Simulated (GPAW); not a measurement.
Crystal: Sc.

```
Sc
1.0
     3.30900    0.00000    0.00000
    -1.65450    2.86568    0.00000
     0.00000    0.00000    5.27330
Sc
2
Direct
  0.66667 0.33333 0.75000
  0.33333 0.66667 0.25000
```

* Program: GPAW 26.7.0
* Task: relaxation of cell and atoms
* Functional: OLYP
* Potentials or basis: PAW data sets generated in the run's folder for this functional
* Cutoff: 600 eV
* Basis: pw
* k mesh: 7 × 7 × 4
* Occupations: fermi-dirac, width 0.05 eV
* Spin: no spin polarisation

At the start: pressure 0.2 GPa; volume 25.00 Å³/atom.

Problem. How do energy, volume and symmetry change on relaxing?

Solution. Over 6 steps the energy falls by 3.6 meV/atom and the volume is 25.07 Å³/atom (+0.3 %); space group P6_3/mmc (No. 194, to 0.05 Å).

Step by step:
| step | energy change (eV) | largest force (eV/Å) | pressure (GPa) | volume (Å³) |
| --- | --- | --- | --- | --- |
| 1 | 0.0000 | 0.0000 | 0.19 | 50.00 |
| 2 | -0.0013 | 0.0000 | 0.14 | 50.04 |
| 3 | -0.0070 | 0.0000 | -0.18 | 50.31 |
| 4 | -0.0071 | 0.0000 | -0.13 | 50.25 |
| 5 | -0.0071 | 0.0000 | -0.10 | 50.22 |
| 6 | -0.0072 | 0.0000 | -0.01 | 50.13 |

Final structure:
```cif
data_structure
_symmetry_space_group_name_H-M 'P 1'
_symmetry_Int_Tables_number 1
_cell_length_a 3.3396
_cell_length_b 3.3396
_cell_length_c 5.1905
_cell_angle_alpha 90.000
_cell_angle_beta 90.000
_cell_angle_gamma 120.000
_cell_volume 50.13
loop_
_atom_site_label
_atom_site_type_symbol
_atom_site_fract_x
_atom_site_fract_y
_atom_site_fract_z
_atom_site_occupancy
Sc1 Sc 0.66667 0.33333 0.75000 1
Sc2 Sc 0.33333 0.66667 0.25000 1
```

Caveat: the real-space grid changes only in steps as the cell moves.

Timing: the OLYP cell relaxation behind this (2 atoms in its input) took 2.9 min on one thread of Arm Neoverse V2. The host was shared with other jobs, which can slow a run.
